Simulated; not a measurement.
Input and command of a calculation (plane waves; scalar-relativistic PAW potentials unless the input names others):

```yaml
crystal:
  lattice:
    - [3.2588811475, 0.0, 0.0]
    - [-1.6294405738, 2.8222738617, 0.0]
    - [0.0, 0.0, 7.5746360022]
  atoms:
    - { symbol: Al, position: [0.0, 0.0, 0.277951] }
    - { symbol: Al, position: [0.0, 0.0, 0.722049] }
    - { symbol: O, position: [0.3333333333, 0.6666666667, 0.199454] }
    - { symbol: O, position: [0.6666666667, 0.3333333333, 0.800546] }
    - { symbol: O, position: [0.0, 0.0, 0.5] }
basis:
  ecutwfc: 420
kpoints:
  mp_grid: { grid: [12, 12, 4] }
hamiltonian:
  xc: pbesol
scf:
  occupations: { method: gaussian, width: 0.05 }
  convergence: { dr2_threshold: 1.0e-20 }
  max_iter: 60
output:
  forces: true
  eigenvalues: true
  stress: true
```

```bash
dft run input.yaml --threads 1 --pin off --max-ram 2560MiB --backend cpu --events-out ev --progress --plain --runs-dir out
```

Abridged log:
```
Pseudopotentials: kind: paw
Pseudopotential: Al, paw, valence charge 3, recommended cutoff 420 eV (normal)
Pseudopotential: O, paw, valence charge 6, recommended cutoff 420 eV (normal)
Functional definition: PBEsol
Crystal: 5 atoms, lattice volume = 69.667 Å³
Basis set: ecut = 420 eV, 1369 PW (Γ), exchange–correlation on 48×48×108 points (8 copies of the dense FFT grid, shifted against one another)
Bands: 17, of which v1, the nominal top of the filled ones, is band 12 counted from 1 (11 counted from 0)
Symmetry: 12 space group operations
Space group: P-3m1 (ITA 164), of the structure as read, at distance tolerance 4.1e-5 Å
k-points: 69 of 576
Initial density: superposition of atomic densities (neutral atoms: chi_scale 0, normalization atom), corrected by the library's trained network
Initial wavefunctions: pseudopotential atomic-orbital guess
Functional: x = pbesol(κ = 0.804, μ = 0.12345679), c = pbesol(β = 0.046)
SCF iter   1: F=—  HF=-2736.842754 eV  |F-HF|=—  |Δ(HF+E_count)|=         —  Δρ=1.32e-2  dr2=1.02e-1  ethr=1.77e-3  ⟨swp⟩=6.0  Hψ=6897  notcnv=0
SCF iter   2: F=—  HF=-2736.824608 eV  |F-HF|=—  |Δ(HF+E_count)|=   1.81e-2  Δρ=7.72e-3  dr2=3.04e-2  ethr=4.24e-4  ⟨swp⟩=2.0  Hψ=2691  notcnv=0  defer=69
SCF iter   3: F=—  HF=-2736.816113 eV  |F-HF|=—  |Δ(HF+E_count)|=   8.49e-3  Δρ=7.09e-4  dr2=1.55e-4  ethr=1.27e-4  ⟨swp⟩=2.0  Hψ=2002  notcnv=0
automatic band count: iteration 3 solves 16 bands in place of 17: the levels show a gap, and the empty bands left out lie too high to hold charge; the band table lists the bands solved (type scf.n_extra_bands for more)
SCF iter   4: F=—  HF=-2736.816362 eV  |F-HF|=—  |Δ(HF+E_count)|=   2.48e-4  Δρ=2.09e-4  dr2=3.72e-5  ethr=6.46e-7  ⟨swp⟩=2.0  Hψ=1807  notcnv=0
SCF iter   5: F=—  HF=-2736.816507 eV  |F-HF|=—  |Δ(HF+E_count)|=   1.46e-4  Δρ=5.46e-5  dr2=1.32e-6  ethr=1.55e-7  ⟨swp⟩=2.4  Hψ=1689  notcnv=0
SCF iter   6: F=—  HF=-2736.816507 eV  |F-HF|=—  |Δ(HF+E_count)|=   2.25e-7  Δρ=1.83e-5  dr2=1.56e-7  ethr=5.50e-9  ⟨swp⟩=2.0  Hψ=1743  notcnv=0
SCF iter   7: F=—  HF=-2736.816508 eV  |F-HF|=—  |Δ(HF+E_count)|=   1.43e-7  Δρ=6.48e-6  dr2=1.75e-8  ethr=6.48e-10  ⟨swp⟩=2.0  Hψ=1659  notcnv=0
SCF iter   8: F=—  HF=-2736.816508 eV  |F-HF|=—  |Δ(HF+E_count)|=   2.69e-8  Δρ=9.89e-7  dr2=4.20e-10  ethr=7.28e-11  ⟨swp⟩=2.0  Hψ=1706  notcnv=0
   ...
SCF iter  10: F=—  HF=-2736.816508 eV  |F-HF|=—  |Δ(HF+E_count)|=  5.00e-12  Δρ=1.03e-8  dr2=4.30e-14  ethr=2.06e-14 (applied; sched 1.00e-12)  ⟨swp⟩=2.0  Hψ=1720  notcnv=0
SCF iter  11: F=—  HF=-2736.816508 eV  |F-HF|=—  |Δ(HF+E_count)|=  4.55e-13  Δρ=2.73e-9  dr2=3.87e-15  ethr=1.79e-16 (applied; sched 1.00e-12)  ⟨swp⟩=2.0  Hψ=1744  notcnv=0
SCF iter  12: F=—  HF=-2736.816508 eV  |F-HF|=—  |Δ(HF+E_count)|=  9.09e-13  Δρ=2.80e-9  dr2=4.17e-15  ethr=1.61e-17 (applied; sched 1.00e-12)  ⟨swp⟩=2.0  Hψ=1932  notcnv=0
SCF iter  13: F=—  HF=-2736.816508 eV  |F-HF|=—  |Δ(HF+E_count)|=    0.00e0  Δρ=9.13e-10  dr2=4.35e-16  ethr=1.74e-17 (applied; sched 1.00e-12)  ⟨swp⟩=2.3  Hψ=1819  notcnv=0
SCF iter  14: F=—  HF=-2736.816508 eV  |F-HF|=—  |Δ(HF+E_count)|=    0.00e0  Δρ=2.27e-10  dr2=2.82e-17  ethr=1.81e-18 (applied; sched 1.00e-12)  ⟨swp⟩=2.7  Hψ=1991  notcnv=0
SCF iter  15: F=—  HF=-2736.816508 eV  |F-HF|=—  |Δ(HF+E_count)|=  4.55e-13  Δρ=2.97e-11  dr2=3.35e-19  ethr=9.19e-19 (applied; sched 1.00e-12)  ⟨swp⟩=1.0  Hψ=1104  notcnv=0
SCF iter  16: F=—  HF=-2736.816508 eV  |F-HF|=—  |Δ(HF+E_count)|=  4.55e-13  Δρ=4.45e-12  dr2=1.02e-20  ethr=9.19e-19 (applied; sched 1.00e-12)  ⟨swp⟩=1.0  Hψ=1104  notcnv=0
SCF iter  17: F=-2736.816508 eV  HF=-2736.816508 eV  |F-HF|=4.55e-13  |Δ(HF+E_count)|=  9.09e-13  Δρ=1.79e-12  dr2=1.51e-21  ethr=1.00e-12  ⟨swp⟩=1.0  Hψ=1380  notcnv=0
SCF 1 converged in 17 iterations: F = -2736.816508 eV  dr2 = 1.51e-21
SCF converged after 17 iterations
Free energy (F): -2736.816508 eV
Harris-Foulkes:  -2736.816508 eV  (|F-HF|=4.55e-13)
Internal energy: -2736.816508 eV  (E = F + TS)
E sigma→0 (E₀):  -2736.816508 eV
Fermi energy:    3.734824 eV
--- Forces (eV/Å), atoms counted from 1 ---
  atom   1  Al     0.00000000     0.00000000    -0.70349739
  atom   2  Al     0.00000000     0.00000000     0.70349739
  atom   3  O      0.00000000     0.00000000     0.97496662
  atom   4  O      0.00000000     0.00000000    -0.97496662
  atom   5  O      0.00000000     0.00000000     0.00000000
--- Stress (GPa, compression-positive) ---
      -25.492274       0.000000       0.000000
        0.000000     -25.492274       0.000000
        0.000000       0.000000      -4.555849
  P = ⅓ Tr σ = -18.5135 GPa (-185.135 kbar)
```

One setting here is needlessly strict: a threshold far tighter than needed (scf.convergence.dr2_threshold: not typed → 1e-20). It leaves the result as it was and can only cost iterations: the run converged in 17 SCF iterations (reference: 7) with an energy at zero smearing within 0.01 meV/atom of the reference's, pressure -18.51 GPa, largest force 0.975 eV/Å, gap on the mesh 1.90 eV. A reference run from the same start on usual settings converged with pressure -18.51 GPa, largest force 0.975 eV/Å, gap on the mesh 1.90 eV.

The run took 13 s on 1 thread of Intel(R) Xeon(R) Processor @ 2.50GHz (Skylake/Cascade Lake), with other jobs on the host, peak memory 0.37 GiB.